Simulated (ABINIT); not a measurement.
TiPd:

```
CELL_PARAMETERS angstrom
3.18000 0.00000 0.00000
0.00000 3.18000 0.00000
0.00000 0.00000 3.18000
ATOMIC_POSITIONS crystal
Pd 0.00000 0.00000 0.00000
Ti 0.50000 0.50000 0.50000
```

Base run:

| Quantity | Value |
| --- | --- |
| Program | ABINIT 10.8.3 (patched build) |
| Functional | LDA |
| Potentials or basis | JTH PAW LDA v2.0 |
| Cutoff | 626 eV |
| k mesh | 6 × 6 × 6 |
| Occupations | fermi-dirac, width 0.05 eV |
| Spin | no spin polarisation |

Its results: band gap on the k mesh none (metal or under the smearing width); pressure -11.6 GPa.

Q: The run is repeated on the same cell with these changes: k mesh from 6 × 6 × 6 to 5 × 5 × 5. What comes out?

A: Band gap on the k mesh none (metal or under the smearing width); pressure -10.5 GPa.

Caveats: some runs use coarse meshes.

Not every run made on this cell is shown here.

Cost: of two timed runs behind this (LDA single point; inputs of 2 atoms), the shorter needed 18 s of wall time and the longer 31 s, on one thread of Arm Neoverse V1. Launch command: `abinit run.abi > log 2>&1`. The hosts were shared with other jobs.
